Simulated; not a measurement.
# CaBC: a vibration from a frozen displacement

Theory: DFT PBE, scalar-relativistic, plane waves, PAW. Cutoff 420 eV, Γ-centred 18×18×6 k-points, Gaussian smearing of 0.15 eV. No spin polarisation. Energies are free energies at this smearing, counted from the undisturbed cell; pressure is positive in compression.

Reference structure (relaxed at this level; it needn't be the usual structure):

```
Ca B C
1.0
     2.96198    0.00000    0.00000
    -1.48099    2.56515    0.00000
     0.00000    0.00000    8.19338
Ca B C
2 2 2
Direct
  0.00000 0.00000 0.00000
  0.00000 0.00000 0.50000
  0.66667 0.33333 0.25000
  0.33333 0.66667 0.75000
  0.66667 0.33333 0.75000
  0.33333 0.66667 0.25000
```

Atom 1 (Ca) is moved by x along the Cartesian unit vector (0.000, 0.000, 1.000); the cell and all other atoms stay fixed. The cell's volume is 62.25 Å³; the moved atoms weigh 40.078 u together and the others 85.720 u. Some rows repeat others by symmetry and weren't run.

| x (Å) | ΔE (meV/cell) | total force on the moved atoms along the move (eV/Å) | pressure (GPa) |
| --- | --- | --- | --- |
| -0.6000 | 1987.96 | 7.6020 | 13.6277 |
| -0.5400 | 1564.75 | 6.5203 | 10.9299 |
| -0.4800 | 1203.66 | 5.5315 | 8.5542 |
| -0.3600 | 646.19 | 3.8134 | 4.7340 |
| -0.2400 | 277.10 | 2.3778 | 2.0934 |
| -0.1200 | 67.69 | 1.1369 | 0.5526 |
| 0.0000 | 0.00 | 0.0000 | 0.0472 |
| 0.1200 | 67.69 | -1.1369 | 0.5526 |
| 0.2400 | 277.10 | -2.3778 | 2.0934 |
| 0.3600 | 646.19 | -3.8134 | 4.7340 |
| 0.4800 | 1203.66 | -5.5315 | 8.5542 |
| 0.5400 | 1564.75 | -6.5203 | 10.9299 |
| 0.6000 | 1987.96 | -7.6020 | 13.6277 |

Q: What frequency belongs to this motion?

A: The force constant is k = −dF/dx = 9.474 eV/Å², from the parabola through x = -0.1200, 0 and 0.1200. In every cell the moved atoms swing against the rest, so the mass is μ = m₁m₂/(m₁ + m₂) = 27.310 u, and ν̃ = 521.5 cm⁻¹ × √(|k|/μ) = 307 cm⁻¹. The pattern needn't be a normal mode: ν̃² is then a weighted mean of the squared nonzero frequencies at the zone centre of this cell, so it lies between the lowest and the highest of them.

Q: How far does the harmonic law reach?

A: At x = -0.600 Å, kx²/2 = 1705.35 meV against the computed 1987.96 meV (+16.6 %): the well stiffens in this direction at large amplitude.

Q: The pressure changes with x². What does that say about the frequency under compression?

A: With E = k(V)x²/2, k ∝ V^(−2γ) and x scaling with the cell as V^(1/3), P − P0 = −∂E/∂V = (2γ − 2/3) ΔE/V. At x = 0.2400 Å, V(P − P0) = 62.25 × 2.04615 / 160.2 eV = 795.03 meV and ΔE = 277.10 meV, so γ = 1/3 + V(P − P0)/(2ΔE) = 1.77. This is the Grüneisen parameter of the motion under uniform scaling of the cell: shrinking the cell evenly by 1 % in volume raises the frequency by about 1.77 %.

In a metal these slopes depend on the k mesh and the smearing.

Cost: 7 runs of about 5.6 core-minutes in all, on Arm Neoverse N1 (shared hosts).